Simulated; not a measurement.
## Cd2SeS: the effect of functional

The system is Cd2SeS.

```
Cd Se S
1.0
     4.38194    0.00000    0.00000
    -2.19097    3.79487    0.00000
     0.00000    0.00000    7.14532
Cd Se S
2 1 1
Cartesian
  0.0000 2.5299 0.0689
  0.0000 0.0000 3.5028
  0.0000 2.5299 4.4712
  0.0000 0.0000 0.8745
```

The cell comes from a database or a generator and needn't be the stable form of this composition.

The cell isn't the ideal one: volume scaled by 1.06.

Alike in all runs:

```yaml
Program: an electronic-structure code
Task: single point
Potentials_or_basis: all-electron LAPW, scalar-relativistic
Cutoff: 234 eV (chosen from the basis error)
Basis_error_allowed: 0.002 eV/atom
k_mesh: 7 × 7 × 4
Occupations: fermi-dirac, width 0.05 eV
Spin: no spin polarisation
```

```csv
functional,gap on the mesh (eV),pressure (GPa),largest force (eV/Å)
LDA,?,?,?
PBEsol,0.44,-5.1,0.04
r2SCAN,1.01,-4.2,0.03
```

Problem. What does the run with functional LDA give?

Solution. gap on the mesh 0.29 eV; pressure -6.7 GPa; largest force 0.06 eV/Å.

Wall times with 4 atoms in the input: PBEsol single point, 47 s; LDA single point, 52 s; r2SCAN single point, 55 s. They ran on 2 threads of Intel Xeon at 2.5 GHz (Skylake/Cascade Lake). This isn't a like-for-like benchmark. The hosts were shared with other jobs. The program was a development build.
